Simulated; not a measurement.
**GaP: clamped-ion strain scan**

Theory: DFT PBE, scalar-relativistic, plane waves, PAW. The runs took a 350 eV cutoff, a Γ-centred 8×8×8 mesh and Gaussian smearing (0.05 eV). No spin polarisation. Energies are free energies at this smearing, counted from the undisturbed cell; pressure is positive in compression.

Reference structure (as given, not relaxed at this level; it stands at 2.5 GPa):

```yaml
crystal:
  lattice:
    - [0.00000, 2.72525, 2.72525]
    - [2.72525, 0.00000, 2.72525]
    - [2.72525, 2.72525, 0.00000]
  atoms:
    - { symbol: Ga, position: [0.00000, 0.00000, 0.00000] }
    - { symbol: P, position: [0.75000, 0.75000, 0.75000] }
```

The cell is strained by ε times the Voigt pattern (0, 0, 1, 0, 0, 0) (xx, yy, zz, yz, xz, xy; engineering shear) with fractional coordinates fixed.

Task: Over the sampled range (-0.1000 to 0.1000), is the undisturbed cell the lowest point?

Result: No: the energy is lower at ε = 0.0250, -2.7 in ΔE (meV/atom).

Task: Which end lies higher in energy, -0.1000 or +0.1000?

Result: -0.1000: 124.3 against 47.5.

Task: Does the gap on the k-mesh survive along the scan?

Result: It is 1.64 eV at the start and stays between 0.44 and 1.64 eV.

The scan:

```csv
ε,ΔE (meV/atom)
-0.1000,124.3
-0.0750,75.1
-0.0500,38.4
-0.0250,13.5
0.0000,0.0
0.0250,-2.7
0.0500,4.8
0.0750,21.7
0.0875,33.5
0.1000,47.5
```

Cost: 10 runs of about 0.35 core-minutes in all, on Arm Neoverse V2 (shared hosts).